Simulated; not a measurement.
## Relativistic treatment of HgSe

```
CELL_PARAMETERS angstrom
0.00000 2.90461 2.90461
2.90461 0.00000 2.90461
2.90461 2.90461 0.00000
ATOMIC_POSITIONS crystal
Hg 0.00000 0.00000 0.00000
Se 0.50000 0.50000 0.50000
```

Atoms are numbered in the order listed.

Conventional cell: a = 5.809 Å, b = 5.809 Å, c = 5.809 Å, α = 90.00°, β = 90.00°, γ = 90.00°. Hg (atom 1) has 6 Se at 2.90 Å as nearest neighbours. Se (atom 2) is surrounded by 6 Hg at 2.90 Å.

The cell is the one relaxed in the Materials Project (mp-957), not relaxed further here; entries there can be hypothetical.

One fixed cell is solved with PBEsol by full-potential LAPW under different relativistic treatments. Pressure is positive in compression.

Sampling and basis: a Γ-centred 10×10×10 k mesh, Fermi–Dirac smearing of 0.03 eV, basis error target 0.25 meV/atom, no spin polarisation.

Gaps under 0.4 eV may close at points that the mesh misses.

```csv
setting,P (GPa),gap on the k mesh (eV)
scalar-relativistic,-4.46,none
non-relativistic,0.79,?
with spin–orbit coupling,?,none
"scalar-relativistic, point nuclei",-4.46,none
```

Problem. Give the missing entry: row "with spin–orbit coupling", column "P (GPa)".

Solution. -4.93.

Problem. What belongs in the row "non-relativistic", column "gap on the k mesh (eV)"?

Solution. 0.17.

Run times: 4 timed runs behind this (inputs of 2 atoms) needed 21 s to 4.5 min of wall time each, on one thread (processor not recorded). Launch command of the longest: `dft run input.yaml --threads 1 --pin off --max-ram 2048MiB --backend cpu --events-out ev --progress --plain --runs-dir out`. The program was a development build.
